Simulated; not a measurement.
Level of theory: DFT PBE, scalar-relativistic, plane waves, PAW.

Settings: cutoff 420 eV, Γ-centred mesh 8×8×8 on the computed 3-atom cell, Gaussian smearing of 0.02 eV; no spin polarisation.

```xyz
3
Lattice="0.3425 2.6788 2.6788 3.0212 0.0000 3.0212 3.0212 3.0212 0.0000" Properties=species:S:1:pos:R:3 pbc="T T T"
Li    1.5581    1.4632    1.4632
Li    4.7552    4.3085    4.3085
S     0.0717   -0.0717   -0.0717
```

Question: Is this geometry at equilibrium? Which atom feels the largest force?

Answer: It isn't. Atom 3 (S) feels (-1.35, 1.35, 1.35) eV/Å, 2.335 eV/Å in size.

Question: Give all forces and the stress.

Answer:
| atom | Fx | Fy | Fz |
| --- | --- | --- | --- |
| Li1 | 1.335 | -1.335 | -1.335 |
| Li2 | 0.013 | -0.013 | -0.013 |
| S3 | -1.348 | 1.348 | 1.348 |
Stress (GPa, compression positive):
```
 4.63 -7.74 -7.74
-7.74  4.63  7.74
-7.74  7.74  4.63
```

The PBE single point behind this (3 atoms in its input) needed 5.3 s of wall time on one thread (processor not recorded). Command: `dft run input.yaml --threads 1 --pin off --max-ram 1331MiB --backend cpu --events-out ev --progress --plain --runs-dir out`. The program was a development build.
